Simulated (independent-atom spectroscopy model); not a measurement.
k-ratios are calculated against notional pure-element standards by Monte Carlo with 8000 tracks; absorption is included, secondary fluorescence is not, and H to Be give no line.

Question: At 10 keV and take-off angle 40° a compound of density 3.109 g/cm³ gives the k-ratios K Kα 0.238, Na Kα 0.0775, Te Lα 0.582. It holds only these elements. What is its simplest formula?

Answer: The composition follows by iterating the matrix correction: KNaTe, with mass fractions K 20.6 %, Na 12.1 %, Te 67.3 %. The matrix corrections, mass fraction over k-ratio, are K 0.87, Na 1.56, Te 1.16; the escaping fractions of the generated X-rays are K 0.95, Na 0.47, Te 0.95.

Run: 0.43 s of CPU time on 1 thread of Intel(R) Xeon(R) Processor @ 2.60GHz (shared host), peak memory 0.87 GiB. The time includes the standards where they had not yet been cached.
